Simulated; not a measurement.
The following input was run with an electronic-structure code.

```yaml
crystal:
  lattice:
    - [3.0400546544, 0.0, 0.0]
    - [0.0, 3.0400546544, 0.0]
    - [0.0, 0.0, 3.0400546544]
  atoms:
    - { symbol: Al, position: [0.0, 0.0, 0.0] }
    - { symbol: Rh, position: [0.5, 0.5, 0.5] }
basis:
  ecutwfc: 420
kpoints:
  mp_grid: { grid: [14, 14, 14] }
hamiltonian:
  xc: pbesol
scf:
  occupations: { method: gaussian, width: 0.1 }
output:
  forces: true
  stress: true
  eigenvalues: true
```

It can be run as
```bash
dft run input.yaml --threads 1 --pin off --backend cpu --events-out ev --progress --plain --runs-dir out  # memory cap (--max-ram) not shown
```

The calculation used DFT PBEsol, scalar-relativistic, plane waves, PAW.

Abridged output:

```
Pseudopotentials: kind: paw
Pseudopotential: Al, paw, valence charge 3, recommended cutoff 420 eV (normal)
Pseudopotential: Rh, paw, valence charge 17, recommended cutoff 420 eV (normal)
Functional definition: PBEsol
Crystal: 2 atoms, lattice volume = 28.096 Å³
Basis set: ecut = 420 eV, 515 PW (Γ), exchange–correlation on 48×48×48 points (8 copies of the dense FFT grid, shifted against one another)
Bands: 14, of which v1, the nominal top of the filled ones, is band 10 counted from 1 (9 counted from 0)
Symmetry: 48 space group operations
Space group: Pm-3m (ITA 221), of the structure as read, at distance tolerance 3.0e-5 Å
k-points: 120 of 2744
Initial density: superposition of atomic densities (neutral atoms: chi_scale 0, normalization atom), corrected by the library's trained network
Initial wavefunctions: pseudopotential atomic-orbital guess
Functional: x = pbesol(κ = 0.804, μ = 0.12345679), c = pbesol(β = 0.046)
SCF iter   1: F=—  HF=-6865.399805 eV  |F-HF|=—  |Δ(HF+E_count)|=         —  Δρ=8.19e-3  dr2=2.00e-2  ethr=1.77e-3  ⟨swp⟩=4.8  Hψ=8163  notcnv=0
SCF iter   2: F=—  HF=-6865.396350 eV  |F-HF|=—  |Δ(HF+E_count)|=   3.46e-3  Δρ=1.71e-3  dr2=6.30e-4  ethr=1.00e-4  ⟨swp⟩=2.0  Hψ=3197  notcnv=0
SCF iter   3: F=—  HF=-6865.396247 eV  |F-HF|=—  |Δ(HF+E_count)|=   1.03e-4  Δρ=5.39e-4  dr2=3.89e-5  ethr=3.15e-6  ⟨swp⟩=1.2  Hψ=1734  notcnv=0
SCF iter   4: F=—  HF=-6865.396224 eV  |F-HF|=—  |Δ(HF+E_count)|=   2.32e-5  Δρ=3.56e-5  dr2=8.02e-8  ethr=1.94e-7  ⟨swp⟩=2.2  Hψ=2768  notcnv=0
SCF iter   5: F=-6865.396224 eV  HF=-6865.396224 eV  |F-HF|=1.20e-9  |Δ(HF+E_count)|=   1.21e-7  Δρ=5.18e-6  dr2=3.68e-9  ethr=4.01e-10  ⟨swp⟩=2.4  Hψ=2761  notcnv=0
SCF iter   6: F=-6865.396224 eV  HF=-6865.396224 eV  |F-HF|=9.09e-13  |Δ(HF+E_count)|=  4.09e-10  Δρ=5.73e-7  dr2=1.59e-11  ethr=1.84e-11  ⟨swp⟩=2.2  Hψ=5296  notcnv=0
SCF 1 converged in 6 iterations: F = -6865.396224 eV  dr2 = 1.59e-11
SCF converged after 6 iterations
Free energy (F): -6865.396224 eV
Harris-Foulkes:  -6865.396224 eV  (|F-HF|=9.09e-13)
Internal energy: -6865.394310 eV  (E = F + TS)
E sigma→0 (E₀):  -6865.395267 eV
Entropy (-TS):   -0.001914 eV (-0.957 meV/atom)
Fermi energy:    15.701410 eV
--- Per-component energies (eV) ---
  E_band       = -167.889346
  E_kinetic    = 599.863845
  E_local      = -2241.962414  (includes V_loc(G=0)·N_el)
  E_nonlocal   = 366.711327
  E_hartree    = 846.483350
  E_xc         = -261.213624
  E_vxc        = -308.722519  (∫ρ·V_xc dr)
  E_paw        = -3979.400983  (= ΣΔE_a)
  E_vpaw       = -276.747170  (= ΣTr[D̂ρ^β])
  E_aug_tail   = 0.000837  (compensation charges beyond the density's cutoff)
  E_ewald      = -2196.171987
  E_core_change = 0.295339  (= ΣΔE_core)
  E_smearing   = -0.001914  (= −TS)
--- Forces (eV/Å), atoms counted from 1 ---
  atom   1  Al     0.00000000     0.00000000     0.00000000
  atom   2  Rh     0.00000000     0.00000000     0.00000000
--- Stress (GPa, compression-positive) ---
      -12.413847       0.000000       0.000000
        0.000000     -12.413847       0.000000
        0.000000       0.000000     -12.413847
  P = ⅓ Tr σ = -12.4138 GPa (-124.138 kbar)
--- Band table (eV; the first three rows and the last of 120) ---
  k-point 0: bands = ["-62.9057", "-30.7994", "-30.7994", "-30.7994", "5.3217", "11.1468", "11.1468", "14.1246", "14.1246", "14.1246", "20.5451", "20.5451", "20.5451", "24.9982"]
  k-point 1: bands = ["-62.9053", "-30.8052", "-30.7989", "-30.7989", "5.4137", "11.1748", "11.1757", "14.0351", "14.0351", "14.1337", "19.9978", "20.7117", "20.7117", "24.8546"]
  k-point 2: bands = ["-62.9042", "-30.8216", "-30.7976", "-30.7976", "5.6862", "11.2394", "11.2548", "13.8013", "13.8013", "14.1592", "18.8643", "21.1776", "21.1776", "24.4648"]
  k-point 119: bands = ["-62.8830", "-30.8912", "-30.8912", "-30.8912", "10.2482", "10.2482", "10.2482", "15.2452", "15.2452", "17.1728", "18.5169", "18.5169", "18.5169", "22.0217"]
```

The run converged.

Time and hardware: the PBEsol single point behind this (2 atoms in its input) took 3.5 s of wall time on one thread (processor not recorded). The program was a development build.
